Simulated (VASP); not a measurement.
# BaSrO2 (Cm) in VASP: a series of runs, part 2 of 2

VASP 6.6.1. The steps go on from the part before.

### 3 Single point, PBE (strained and moved within a subgroup)

The input, INCAR:

```
  ALGO = Normal
  EDIFF = 1E-7
  ENCUT = 520
  GGA = PE
  ISIF = 2
  ISMEAR = 0
  LASPH = True
  LCHARG = False
  LREAL = False
  LWAVE = False
  NBANDS = 24
  NELM = 100
  PREC = Accurate
  SIGMA = 0.02
```

The input, KPOINTS:

```
k-points
0
Gamma
  8 8 6
```

The input, POSCAR:

```
BaSrO2
1.0
    3.7453495522      0.0000000000      0.0000000000
    0.0000000000      3.7453495522      0.0000000000
    0.0000000000      0.0000000000      5.3728686842
Ba Sr O
1 1 2
Direct
    0.5000000000      0.5000000000      0.5000000000
    0.0000000000      0.0000000000      0.0000000000
    0.5000000000      0.5000000000      0.0000000000
    0.0000000000      0.0000000000      0.5000000000
```

Potentials or basis: VASP PAW PBE potentials, release 64 (Ba_sv, Sr_sv, O).

Command:

```
$ cat potpaw_PBE.64/Ba_sv/POTCAR potpaw_PBE.64/Sr_sv/POTCAR potpaw_PBE.64/O/POTCAR > POTCAR
$ mpirun -np 1 vasp_std > vasp.out
```

Wall time 97 s (1 thread of Intel Xeon Platinum 8488C (Sapphire Rapids), shared host); peak memory 0.25 GiB.

Results (log left out):

```yaml
Free_energy: -23.5671 eV
Pressure: 5.4 GPa
Band_gap_on_the_k_mesh: 2.02 eV, direct
```

Stress tensor (GPa, compression positive):
```
6.08 0.00 0.00
0.00 6.08 0.00
0.00 0.00 4.06
```

Levels at points of the mesh, in eV from the valence-band top:
```tsv
k point	band 13	band 14	band 15	band 16	band 17	band 18	band 19	band 20
(0.00, 0.00, 0.00)	-0.90	-0.45	-0.37	-0.37	2.05	3.12	4.84	4.94
(0.50, 0.00, 0.00)	-1.83	-1.72	-1.38	-0.57	4.80	5.07	5.72	5.85
(0.50, 0.50, 0.00)	-0.97	-0.37	0.00	0.00	2.02	2.02	6.16	6.51
(0.00, 0.00, 0.50)	-1.02	-1.02	-0.43	-0.43	2.90	3.31	4.71	5.59
(0.50, 0.00, 0.50)	-1.98	-1.92	-1.86	-1.79	5.14	5.25	7.33	7.36
(0.50, 0.50, 0.50)	-1.41	-1.41	-0.07	-0.07	4.53	4.53	4.86	4.86
```

Caveat: spin-orbit coupling is left out, which moves the levels of the heavy elements.

### 4 Single point, PBE (strained and moved within the space group)

The input, INCAR:

```
SYSTEM = BaSrO2
PREC = Accurate ; ENCUT = 520
EDIFF = 1E-6 ; ISMEAR = 0
SIGMA = 0.02 ; LREAL = .FALSE.
LASPH = .TRUE. ; NELM = 100
ALGO = Fast ; ISIF = 2
LWAVE = .FALSE. ; LCHARG = .FALSE.
GGA = PE ; NBANDS = 24
```

The input, KPOINTS:

```
Automatic mesh
0
G
  8 8 6
  0 0 0
```

The input, POSCAR:

```
BaSrO2
1.0
    3.9391328192      0.0000000000      0.0000000000
    0.0000000000      3.9391328192      0.0000000000
    0.0000000000      0.0000000000      5.2395619654
Ba Sr O
1 1 2
Direct
    0.5000000000      0.5000000000      0.5000000000
    0.0000000000      0.0000000000      0.0000000000
    0.5000000000      0.5000000000      0.0000000000
    0.0000000000      0.0000000000      0.5000000000
```

Command:

```
$ cat potpaw_PBE.64/Ba_sv/POTCAR potpaw_PBE.64/Sr_sv/POTCAR potpaw_PBE.64/O/POTCAR > POTCAR
$ mpirun -np 1 vasp_std > vasp.out
```

Wall time 2.5 min (1 thread of Intel Xeon Platinum 8488C (Sapphire Rapids), shared host); peak memory 0.27 GiB.

Results (log left out):

| Quantity | Value |
| --- | --- |
| Free energy | -23.5917 eV |
| Pressure | -0.4 GPa |
| Band gap on the k mesh | 2.07 eV, indirect (least direct gap 2.13 eV) |

Stress tensor (GPa, compression positive):
```
-2.33  0.00  0.00
 0.00 -2.33  0.00
 0.00  0.00  3.55
```

Levels at points of the mesh, in eV from the valence-band top:
```tsv
k point	band 14	band 15	band 16	band 17	band 18	band 19
(0.00, 0.00, 0.00)	-0.44	-0.44	-0.06	2.07	2.72	4.77
(0.50, 0.00, 0.00)	-1.41	-0.98	-0.12	4.69	4.94	5.31
(0.50, 0.50, 0.00)	-0.27	-0.27	0.00	2.31	2.31	5.75
(0.00, 0.00, 0.50)	-1.00	-0.53	-0.53	3.04	3.39	4.06
(0.50, 0.00, 0.50)	-1.62	-1.61	-1.54	4.96	5.09	6.77
(0.50, 0.50, 0.50)	-1.43	-0.39	-0.39	4.84	4.84	5.19
```

Caveat: spin-orbit coupling is left out, which moves the levels of the heavy elements.

### 5 Single point, PBE (strained and moved within the space group)

The input, INCAR:

```
SYSTEM = BaSrO2
ALGO = Normal
EDIFF = 1E-7
ENCUT = 520
GGA = PE
ISIF = 2
ISMEAR = 0
LASPH = .True.
LCHARG = .False.
LREAL = .False.
LWAVE = .False.
NBANDS = 24
NELM = 100
PREC = Accurate
SIGMA = 0.02
```

The input, KPOINTS:

```
k-points
0
Gamma
  8 8 6
  0 0 0
```

The input, POSCAR:

```
BaSrO2
1.0
    3.7845364936      0.0000000000      0.0000000000
    0.0000000000      3.7845364936      0.0000000000
    0.0000000000      0.0000000000      5.1839813138
Ba Sr O
1 1 2
Direct
    0.5000000000      0.5000000000      0.5000000000
    0.0000000000      0.0000000000      0.0000000000
    0.5000000000      0.5000000000      0.0000000000
    0.0000000000      0.0000000000      0.5000000000
```

Potentials or basis: VASP PAW PBE potentials, release 64 (Ba_sv, Sr_sv, O).

Command:

```
$ cat potpaw_PBE.64/Ba_sv/POTCAR potpaw_PBE.64/Sr_sv/POTCAR potpaw_PBE.64/O/POTCAR > POTCAR
$ mpirun -np 1 vasp_std > vasp.out
```

OUTCAR:

```text
SYSTEM = BaSrO2
   EDIFF = 1E-7
   ENCUT = 520
   GGA = PE
   ISIF = 2
   ISMEAR = 0
   LASPH = .True.
   LREAL = .False.
   NELM = 100
   PREC = Accurate

 ion  position               nearest neighbor table
   1  0.500  0.500  0.500-   3 2.59   3 2.59   4 2.68   4 2.68   4 2.68   4 2.68   2 3.73   2 3.73
                             2 3.73   2 3.73   2 3.73   2 3.73   2 3.73   2 3.73
   2  0.000  0.000  0.000-   4 2.59   4 2.59   3 2.68   3 2.68   3 2.68   3 2.68   1 3.73   1 3.73
[... 847 lines left out ...]

 [... further k-points ...]
[... 5 lines left out ...]
  --------------------------------------------------------------------------------------
  -------------------------------------------------------------------------------------
  Total        2.5582316      2.5582316      4.7592888      0.0000000     -0.0000000      0.0000000
  in kB       55.2028661     55.2028661    102.6984331      0.0000000     -0.0000000      0.0000000
  external PRESSURE =      71.0347218 kB  Pullay stress =       0.0000000 kB

 VOLUME and BASIS-vectors are now :
 -----------------------------------------------------------------------------
  energy-cutoff  :      520.00
  volume of cell :       74.25
      direct lattice vectors                 reciprocal lattice vectors
     3.784536494  0.000000000  0.000000000     0.264233150  0.000000000  0.000000000
     0.000000000  3.784536494  0.000000000     0.000000000  0.264233150  0.000000000
     0.000000000  0.000000000  5.183981314     0.000000000  0.000000000  0.192901930

 POSITION                                       TOTAL-FORCE (eV/Angst)
 -----------------------------------------------------------------------------------
      1.89227      1.89227      2.59199         0.000000      0.000000      0.000000
      0.00000      0.00000      0.00000         0.000000      0.000000      0.000000
      1.89227      1.89227      0.00000         0.000000      0.000000      0.000000
      0.00000      0.00000      2.59199         0.000000      0.000000      0.000000
 -----------------------------------------------------------------------------------
    total drift:                                0.000000      0.000000      0.000000

  FREE ENERGIE OF THE ION-ELECTRON SYSTEM (eV)
  ---------------------------------------------------
  free  energy   TOTEN  =       -23.5064043199 eV

  energy  without entropy=      -23.5064043199  energy(sigma->0) =      -23.50640432
```

OSZICAR:

```text
N       E                     dE             d eps       ncg     rms          rms(c)
DAV:   1     0.189854783347E+03    0.18985E+03   -0.16413E+04  2880   0.127E+03
DAV:   2    -0.180226552198E+02   -0.20788E+03   -0.19323E+03  4272   0.265E+02
DAV:   3    -0.281491606077E+02   -0.10127E+02   -0.10029E+02  3864   0.579E+01
DAV:   4    -0.284642021988E+02   -0.31504E+00   -0.31494E+00  4096   0.833E+00
DAV:   5    -0.284673275191E+02   -0.31253E-02   -0.31251E-02  3824   0.883E-01    0.174E+01
DAV:   6    -0.237534586725E+02    0.47139E+01   -0.23405E+01  3552   0.268E+01    0.190E+01
DAV:   7    -0.235494205973E+02    0.20404E+00   -0.18811E+00  3752   0.777E+00    0.111E+01
DAV:   8    -0.235067251216E+02    0.42695E-01   -0.41809E-01  3776   0.465E+00    0.139E+00
DAV:   9    -0.235043911924E+02    0.23339E-02   -0.48208E-02  4280   0.144E+00    0.379E-01
DAV:  10    -0.235054414922E+02   -0.10503E-02   -0.53195E-03  3712   0.410E-01    0.218E-01
DAV:  11    -0.235063060269E+02   -0.86453E-03   -0.83188E-04  3192   0.212E-01    0.529E-02
DAV:  12    -0.235063789210E+02   -0.72894E-04   -0.21321E-04  3960   0.981E-02    0.198E-02
DAV:  13    -0.235064028302E+02   -0.23909E-04   -0.33286E-05  3352   0.389E-02    0.812E-03
DAV:  14    -0.235064044160E+02   -0.15857E-05   -0.42203E-06  3768   0.144E-02    0.501E-03
DAV:  15    -0.235064043199E+02    0.96049E-07   -0.86088E-07  3400   0.569E-03
   1 F= -.23506404E+02 E0= -.23506404E+02  d E =-.413367E-32
```

stdout:

```text
POSCAR found type information on POSCAR BaSrO
 POSCAR found :  3 types and       4 ions
 scaLAPACK will be used
 LDA part: xc-table for (Slater+PW92), standard interpolation
 POSCAR, INCAR and KPOINTS ok, starting setup
 FFT: planning ... GRIDC
 FFT: planning ... GRID_SOFT
 FFT: planning ... GRID
 WAVECAR not read
 entering main loop
```

Run time: 81 s. Hardware: 1 thread of Intel Xeon Platinum 8488C (Sapphire Rapids), shared host; peak memory 0.25 GiB.

What came out:

```
Free energy            : -23.5064 eV
Pressure               : 7.1 GPa
Band gap on the k mesh : 2.02 eV, indirect (least direct gap 2.07 eV)
```

Caveat: spin-orbit coupling is left out, which moves the levels of the heavy elements. A k mesh can miss the band edges.
